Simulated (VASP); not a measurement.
Set up this calculation in VASP 6.6.1, as the native input.

| Property | Result |
| --- | --- |
| Task | single point |
| Functional | PBEsol |
| Potentials or basis | VASP PAW PBE potentials, release 64 (Mo_sv, Se) |
| Cutoff | 900 eV |
| k mesh | 9 × 9 × 1 |
| Occupations | gaussian, width 0.02 eV |
| Spin | no spin polarisation |
| Further INCAR settings | ALGO = Normal; EDIFF = 1e-06 |

The structure of MoSe2 lies in POSCAR:

```
MoSe2
1.0
    3.2708300000      0.0000000000      0.0000000000
   -1.6354100000      2.8326200000      0.0000000000
    0.0000000000      0.0000000000     34.9136300000
Mo Se
4 8
Direct
    0.6666700000      0.3333300000      0.9056000000
    0.6666700000      0.3333300000      0.2820400000
    0.3333300000      0.6666700000      0.7179600000
    0.3333300000      0.6666700000      0.0944000000
    0.3333300000      0.6666700000      0.9533300000
    0.3333300000      0.6666700000      0.3297000000
    0.6666700000      0.3333300000      0.7657000000
    0.6666700000      0.3333300000      0.1421300000
    0.3333300000      0.6666700000      0.8578700000
    0.3333300000      0.6666700000      0.2343000000
    0.6666700000      0.3333300000      0.6703000000
    0.6666700000      0.3333300000      0.0466700000
```

These files were run (other wordings do the same):

INCAR

```
SYSTEM = MoSe2
ALGO = Normal
EDIFF = 1E-6
ENCUT = 900
GGA = PS
ISIF = 2
ISMEAR = 0
LASPH = .TRUE.
LCHARG = .FALSE.
LREAL = .FALSE.
LWAVE = .FALSE.
NELM = 100
PREC = Accurate
SIGMA = 0.02
```

KPOINTS

```
k-points
0
G
  9 9 1
  0 0 0
```

Potentials or basis: VASP PAW PBE potentials, release 64 (Mo_sv, Se).

Command:

```console
$ cat potpaw_PBE.64/Mo_sv/POTCAR potpaw_PBE.64/Se/POTCAR > POTCAR
$ mpirun -np 1 vasp_std > vasp.out
```

Results of the run:

- Largest force: 0.005 eV/Å
- Band gap on the k mesh: 1.10 eV, indirect (least direct gap 1.51 eV)

Caveat: the PAW data sets were made with another functional, which shifts forces and pressure a little.

Wall time 22 min on 1 thread of Intel(R) Xeon(R) 6975P-C (Granite Rapids) (shared host), peak memory 1.2 GiB.
